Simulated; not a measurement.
Structures of Li₂VO₂F: which is lowest?

Plane-wave DFT with scalar-relativistic PAW potentials, cutoff 420 eV, Γ-centred meshes chosen by cell and gap, Gaussian smearing with energies taken to zero width. Every cell was relaxed (cell and atoms) in a run of its own, within the symmetry of its start. U_eff on d shells: V 3.25 eV. Functional: PBE+U+D3(BJ).

Relaxed structures (starts from databases or built by putting these elements on another compound's sites):
A. C2/m, 12 atoms in the computed cell, a = 12.776 Å, b = 2.902 Å, c = 5.820 Å, β = 103.0°; sites (symmetry × multiplicity) Li 2/m × 2 + 2/m × 2 + m × 4, V m × 4, O m × 4 + m × 4, F m × 4; start: database
B. P-3m1, 12 atoms in the computed cell, a = 2.927 Å, c = 14.157 Å; sites (symmetry × multiplicity) Li -3m. × 1 + -3m. × 1 + 3m. × 2, V 3m. × 2, O 3m. × 2 + 3m. × 2, F 3m. × 2; start: database

**Question.** Rank them by energy. Could pressure change the order?

**Answer.**
| structure | group | E − E(lowest) (meV/atom) | V (Å³/atom) | gap on mesh (eV) |
| --- | --- | --- | --- | --- |
| B | P-3m1 | 0.0 | 8.76 | 1.93 |
| A | C2/m | 40 | 8.76 | 1.76 |

B is lowest, 40 meV/atom under A. The two lowest differ in volume by under 3 %, too little for a first-order estimate of what pressure does to that pair (other pairs aren't weighed here); with rigid cells even 3 % in favour of the higher one would need about 25 GPa. Other structures may lie lower than all of these, and vibrations aren't counted.

The state reached may not be the lowest one. Magnetic cells started from one order each; another order can shift an energy by tens of meV per atom.

Timing: of two timed runs behind this (PBE+U+D3(BJ) cell relaxation; inputs of 12 atoms), the shorter took 2.5 min of wall time and the longer 8.7 min, on 2 threads of Arm Neoverse V2 or Intel Xeon Platinum 8375C (Ice Lake). Launch command: `dft run input.yaml --threads 2 --pin off --max-ram 5120MiB --backend cpu --events-out ev --progress --plain --runs-dir out`. The hosts were shared, so the times are rough. The program was a development build.
